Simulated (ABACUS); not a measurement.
GeAs under changes of volume

One of the cells (21.107 Å³/atom); the others are scaled copies at fixed shape and fractional positions:

```
As Ge
1.0
    -1.86660    1.86660    3.02904
     1.86660   -1.86660    3.02904
     1.86660    1.86660   -3.02904
As Ge
1 1
Direct
  0.41595 0.41595 0.00000
  0.99805 0.99805 0.00000
```

Measurements of this composition are mostly on another form, of space group No. 12.

```yaml
Program: ABACUS 3.10.1
Functional: PBE
Potentials_or_basis: PseudoDojo NC SR 0.4.1 PBE standard
Cutoff: 1143 eV
Density_cutoff: 4572 eV
Basis: plane waves
k_mesh: 10 × 10 × 10
Occupations: fermi-dirac, width 0.05 eV
Spin: no spin polarisation
```

```csv
volume (Å³/atom),energy over the lowest point (meV/atom),pressure (GPa),largest force (eV/Å)
19.841,17.66,4.8,0.139
20.263,7.40,3.0,0.083
20.685,1.67,1.4,0.039
21.107,0.00,-0.1,0.010
21.530,1.96,-1.4,0.055
21.952,?,?,?
22.374,15.28,-3.6,0.138
```

Problem. What does the run at 21.952 Å³/atom give?

Solution. Energy over the lowest point 7.17 meV/atom; pressure -2.5 GPa; largest force 0.098 eV/Å.

Worked out: A Birch-Murnaghan fit of order 3 (a polynomial in V^(-2/3)) to the other rows has its minimum at 21.08 Å³/atom with B0 = V·E''(V) = 69 GPa and B' = 4.6 at fixed shape and positions, which overstates the stiffness. It gives 7.17 meV/atom at 21.952 Å³/atom, against the run's 7.17, and -dE/dV = -2.5 GPa, against -2.5.

Energies are extrapolated to zero smearing.

Cost: 7 timed runs behind this (PBE equation of state; inputs of 2 atoms) took 19 to 25 s of wall time each (median 22 s), on 4 MPI ranks of Intel Xeon 6975P-C (Granite Rapids). Launch command: `OMP_NUM_THREADS=1 mpirun -np 4 abacus > log`. The hosts were shared with other jobs.
